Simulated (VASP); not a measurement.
The system is KFeF3.

```
Fe K F
1.0
     4.11980    0.00000    0.00000
     0.00000    4.11980    0.00000
     0.00000    0.00000    4.11980
Fe K F
1 1 3
Direct
  0.00000 0.00000 0.00000
  0.50000 0.50000 0.50000
  0.00000 0.00000 0.50000
  0.00000 0.50000 0.00000
  0.50000 0.00000 0.00000
```

```yaml
Program: VASP 6.6.1
Task: relaxation of cell and atoms
Functional: PBEsol
Potentials_or_basis: VASP PAW PBE potentials, release 64 (Fe, K_sv, F)
Cutoff: 600 eV
k_mesh: 5 × 5 × 5
Occupations: fermi-dirac, width 0.05 eV
Spin: collinear spin, ferromagnetic start
Starting_moments: "[3.0, 0.0, 0.0, 0.0, 0.0] μB"
```

At the start: pressure -2.0 GPa; volume 13.98 Å³/atom.

Task: How do energy, volume and symmetry change on relaxing?

Result: Over 3 steps the energy falls by 2.4 meV/atom and the volume is 13.61 Å³/atom (-2.7 %); space group Pm-3m (No. 221, to 0.05 Å); moment 4.00 μB per cell.

The path:
```tsv
step	energy change (eV)	largest force (eV/Å)	pressure (GPa)	volume (Å³)
1	0.0000	0.0000	-2.00	69.92
2	-0.0119	0.0000	-0.14	68.18
3	-0.0119	0.0000	-0.02	68.06
```

Final structure:
```cif
data_structure
_symmetry_space_group_name_H-M 'P 1'
_symmetry_Int_Tables_number 1
_cell_length_a 4.0828
_cell_length_b 4.0828
_cell_length_c 4.0828
_cell_angle_alpha 90.000
_cell_angle_beta 90.000
_cell_angle_gamma 90.000
_cell_volume 68.06
loop_
_atom_site_label
_atom_site_type_symbol
_atom_site_fract_x
_atom_site_fract_y
_atom_site_fract_z
_atom_site_occupancy
Fe1 Fe 0.00000 0.00000 0.00000 1
K1 K 0.50000 0.50000 0.50000 1
F1 F 0.00000 0.00000 0.50000 1
F2 F 0.00000 0.50000 0.00000 1
F3 F 0.50000 0.00000 0.00000 1
```

Caveat: the PAW data sets were made with another functional, which shifts forces and pressure a little; a cell with one magnetic atom can't hold antiferromagnetic order, which such compounds often take.

Timing: the PBEsol cell relaxation behind this (5 atoms in its input) took 75 s (wall time) on one MPI rank of Intel Xeon 6975P-C (Granite Rapids). The command was `mpirun -np 1 vasp_std > vasp.out`. The host was shared with other jobs.
